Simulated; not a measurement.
## Notes on AlCuS$_{2}$

```yaml
crystal:
  lattice:
    - [-2.63383, 2.63383, 5.15744]
    - [2.63383, -2.63383, 5.15744]
    - [2.63383, 2.63383, -5.15744]
  atoms:
    - { symbol: Cu, position: [0.00000, 0.00000, 0.00000] }
    - { symbol: Cu, position: [0.75000, 0.25000, 0.50000] }
    - { symbol: Al, position: [0.50000, 0.50000, 0.00000] }
    - { symbol: Al, position: [0.25000, 0.75000, 0.50000] }
    - { symbol: S, position: [0.37500, 0.39300, 0.51800] }
    - { symbol: S, position: [0.60700, 0.12500, 0.98200] }
    - { symbol: S, position: [0.87500, 0.85700, 0.48200] }
    - { symbol: S, position: [0.14300, 0.62500, 0.01800] }
```

The numbers come from plane-wave PAW DFT: r2SCAN, collinear spin, 500 eV, 5×5×5 Γ-centred k points, fermi-dirac occupations (width 0.1 eV). Nothing was relaxed.

The state carries no moments; the state need not be the lowest.

**Question.** Metal or insulator? Give the gap.

**Answer.** The gap is 2.33 eV, direct at the points sampled. A semilocal functional usually gives too small a gap.

**Question.** Is it stable against the elements?

**Answer.** -0.95 eV an atom against the elements' usual phases (free molecules for gases, crystals otherwise, with no correction for O₂ or N₂), so it is bound against them; other compounds may still compete. Relaxing would lower it.

**Question.** Which atom feels the largest force, and which way?

**Answer.** The largest is on S6 (and as large on other atoms): 0.83 eV/Å, components (0.00, 0.83, 0.00). It makes 124° with the line to a nearest neighbour, Al4 at 2.21 Å.

**Question.** Give the Bader charges.

**Answer.** Bader charges in e: Al +2.36, Cu +0.53, S -1.45. In the mean Al gives up most and S takes most.

Origin: a database entry at a rescaled volume. Caveats: the input typed no starting moments.

The run behind this (8 atoms in its input) took 2.3 min of wall time on one thread (processor not recorded). The program was a development build.
